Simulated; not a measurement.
# What DFT gives for CoCl2

```
CELL_PARAMETERS angstrom
3.54435 0.00000 0.00000
-1.77218 3.06950 0.00000
-1.77218 1.02316 5.77225
ATOMIC_POSITIONS crystal
Co 0.00000 0.00000 0.00000
Cl 0.58913 0.41087 0.76740
Cl 0.41087 0.58913 0.23260
```

Single point with r2SCAN, with U_eff = 2.03 eV on Co d (all-electron-ortho-atomic projectors), spin-orbit coupling. Cutoff 500 eV, PAW datasets, 6×6×6 Γ-centred k mesh, fermi-dirac filling (width 0.0729 eV).

Magnetic state (reached from a saved solution, and it need not be the lowest): Co1 along (-0.29, 0.17, 0.94).

(1) Which atom feels the largest force, and which way?

(2) Which orbitals make up the band edges?

(3) Metal or insulator? Give the gap.

(4) Is the cell too large or too small?

Origin: a database entry at a rescaled volume. Caveats: gaps of Fe, Co and Ni magnets come out low on these datasets.

Answers

(1) The largest is on Cl2 (and as large on other atoms): 0.47 eV/Å, components (0.00, 0.00, 0.47). It makes 57° with the line to a nearest neighbour, Co1 at 2.45 Å.

(2) Within 0.7 eV of the edges, the states project mainly on Cl p (63 %) and Co d (36 %) below the gap and on Co d (91 %) above it.

(3) The gap is 2.82 eV, indirect (the least direct gap found is 2.90 eV).

(4) The pressure is 1.7 GPa (compression positive), so with the atoms held at these fractions the cell would first expand. The principal stresses 0.6, 0.6, 4.0 GPa differ, so its shape would change too.

The run behind this (3 atoms in its input) needed 88 s (wall time) on 2 threads (processor not recorded). The program was a development build.
